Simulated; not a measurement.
## Ca₂Cu₆P₅

Level of theory: DFT, PBE, scalar-relativistic, no spin polarisation; plane waves to 420 eV with PAW datasets, 8×8×8 k-mesh, Gaussian smearing of 0.05 eV; PAW files: the program's generated set soft_2.

```cif
data_structure
_symmetry_space_group_name_H-M 'I4/mmm'
_symmetry_Int_Tables_number 139
_cell_length_a 4.0173
_cell_length_b 4.0173
_cell_length_c 24.6479
_cell_angle_alpha 90.000
_cell_angle_beta 90.000
_cell_angle_gamma 90.000
_cell_volume 397.79
loop_
_atom_site_label
_atom_site_type_symbol
_atom_site_symmetry_multiplicity
_atom_site_Wyckoff_symbol
_atom_site_fract_x
_atom_site_fract_y
_atom_site_fract_z
_atom_site_occupancy
Ca1 Ca 4 e 0.50000 0.50000 0.14895 1
Cu1 Cu 4 d 0.00000 0.50000 0.25000 1
Cu2 Cu 8 g 0.00000 0.50000 0.44628 1
P1 P 4 e 0.50000 0.50000 0.30244 1
P2 P 2 b 0.50000 0.50000 0.00000 1
P3 P 4 e 0.50000 0.50000 0.39442 1
```

The chain of runs began from a structure of the Materials Project database, expanded in volume; all values here are this work's own. Such entries can be computed or ordered models and not known phases.

The cell above was scaled in volume, and shape and atoms were relaxed at each volume within its symmetry. Energies are counted from the cell above.

Cell and atoms are those of this level's equilibrium.

| V (Å³/atom) | ΔE (meV/atom) | P (GPa) |
| --- | --- | --- |
| 14.69 | 8.0 | 4.4 |
| 14.99 | 1.9 | 2.0 |
| 15.30 | 0.0 | 0.0 |
| 15.61 | 1.9 | -1.9 |
| 15.91 | 7.0 | -3.5 |
| 16.37 | ? | ? |

Problem. Fill in the withheld row.

Solution. ΔE (meV/atom): 20.0, P (GPa): -5.6.

Problem. What do the points give for the equilibrium volume, the bulk modulus and its pressure derivative (third-order Birch–Murnaghan)?

Solution. V0 = 15.29 Å³/atom, B0 = 98 GPa, B0′ = 5.2.

B0·V0 = 97.5 GPa × 15.29 Å³ = 9.31 eV/atom sets the scale: near the minimum ΔE ≈ ½ B0 V0 x², with x = V/V0 − 1, and a pressure of 1.0 GPa squeezes the volume by about 1 %. At the ends of the curve: x = −4.0 % predicts 7.3 meV/atom and the run gives 8.0; x = +7.0 % predicts 23.1 meV/atom and the run gives 20.0. The lopsidedness is anharmonic: atoms resist being pushed together more than being pulled apart.

The cell is a metal with an odd number of electrons, and spin polarisation wasn't tried.

Wall time of the runs with 13 atoms in the input, where recorded: PBE fixed-volume relaxation (5 runs), 22 to 33 s each; PBE single point, 34 s. They ran on 8 threads of Intel Xeon 6975P-C (Granite Rapids). Launch command: `dft run input.yaml --threads 8 --pin off --max-ram 14336MiB --backend cpu --events-out ev --progress --plain --runs-dir out`. This isn't a like-for-like benchmark. The hosts were shared, so the times are rough. The program was a development build.
